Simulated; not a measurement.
# Two-dimensional strain map in TlF

Computed with DFT r2SCAN, scalar-relativistic, plane waves, PAW. The runs took a 500 eV cutoff, a Γ-centred 10×10×10 mesh and Gaussian smearing (0.05 eV). Spin–orbit coupling is left out, which can shift energies with elements as heavy as these. No spin polarisation. Energies are free energies at this smearing, counted from the undisturbed cell; pressure is positive in compression.

Reference structure (as given, not relaxed at this level; it stands at 1.2 GPa, and it needn't be the usual structure):

```xyz
2
Lattice="-1.8855 1.8855 3.0575 1.8855 -1.8855 3.0575 1.8855 1.8855 -3.0575" Properties=species:S:1:pos:R:3 pbc="T T T"
Tl    0.0000    0.0000    0.0000
F     0.0000    0.0000    3.0575
```

The cell is strained by p along both x and y and by q along z, fractional coordinates fixed. Points are written (p, q).

Energy above the undisturbed cell in meV/atom (a dash: not computed):

| p \ q | -0.080 | -0.040 | 0.000 | 0.040 | 0.080 |
| --- | --- | --- | --- | --- | --- |
| -0.080 | ? | 240.2 | 229.6 | 227.5 | 230.2 |
| -0.040 | ? | 66.7 | 66.1 | 72.0 | 81.2 |
| 0.000 | -7.6 | -8.7 | 0.0 | 13.5 | ? |
| 0.040 | -31.1 | -21.9 | -4.6 | ? | 37.3 |
| 0.080 | -15.8 | 2.9 | 28.3 | 55.7 | 82.7 |

**Question.** Fill in the withheld energies.

**Answer.** (-0.080, -0.080): 264.6; (-0.040, -0.080): 78.9; (0.000, 0.080): 28.8; (0.040, 0.040): 16.0.

Cost: 25 of the runs behind this (r2SCAN single point; inputs of 2 atoms) took 7.3 to 13 s of wall time each (median 8.8 s), on one thread of Arm Neoverse V1. Launch command: `dft run input.yaml --threads 1 --pin off --max-ram 2560MiB --backend cpu --events-out ev --progress --plain --runs-dir out`. The hosts were shared with other jobs. The program was a development build.
